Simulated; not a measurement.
# VO under changes of volume

One of the cells (10.451 Å³/atom); the others are scaled copies at fixed shape and fractional positions:

```
CELL_PARAMETERS angstrom
1.54790 0.89368 2.51833
-1.54790 0.89368 2.51833
0.00000 -1.78736 2.51833
ATOMIC_POSITIONS crystal
V 0.00000 0.00000 0.00000
O 0.50000 0.50000 0.50000
```

The cell comes from a database or a generator and needn't be the stable form of this composition.

| Item | Value |
| --- | --- |
| Program | unnamed code |
| Functional | PBE |
| Dispersion | D3(BJ)-ATM |
| Potentials or basis | built-in PAW |
| Cutoff | 420 eV (not typed: the program's choice for these potentials) |
| k mesh | 10 × 10 × 10 |
| Occupations | methfessel-paxton, width 0.025 eV |
| Spin | collinear spin, ferromagnetic start |
| Starting moments | [2.0, 0.0] μB |
| Hubbard terms | V d U = 1 eV |

| volume (Å³/atom) | energy over the lowest point (meV/atom) | pressure (GPa) | moment (μB per cell) |
| --- | --- | --- | --- |
| 9.824 | 0.00 | -2.0 | 2.28 |
| 10.033 | ? | ? | ? |
| 10.242 | 10.94 | -5.7 | 2.53 |
| 10.451 | 20.63 | -9.1 | 2.53 |
| 10.660 | 33.40 | -10.6 | 2.62 |
| 10.869 | 47.91 | -10.6 | 2.78 |
| 11.078 | 63.05 | -12.8 | 2.80 |

What does the run at 10.033 Å³/atom give?

Energy over the lowest point 4.44 meV/atom; pressure -4.3 GPa; moment 2.38 μB per cell.

Worked out: A Birch-Murnaghan fit of order 3 (a polynomial in V^(-2/3)) to the other rows has its minimum at 9.77 Å³/atom, just outside them, with B0 = V·E''(V) = 178 GPa (rough, since the energies scatter) at fixed shape and positions, which overstates the stiffness. It gives 3.49 meV/atom at 10.033 Å³/atom, against the run's 4.44, and -dE/dV = -4.2 GPa, against -4.3. A parabola through the other rows of the moment, of slope 0.455 μB per Å³/atom there, gives 2.39 μB, against the run's 2.38.

Energies are extrapolated to zero smearing.

Caveats: the magnetic or orbital state may not be the lowest; pairwise dispersion overbinds metals, which lowers pressure and volume.

Cost: 7 timed runs behind this (inputs of 2 atoms) took 5 to 22 s of wall time each (median 6.5 s), on one thread of Intel Xeon 6975P-C (Granite Rapids). Launch command: `dft run input.yaml --threads 1 --pin off --max-ram 2560MiB --backend cpu --events-out ev --progress --plain --runs-dir out`. The hosts were shared, and the program was a development build.
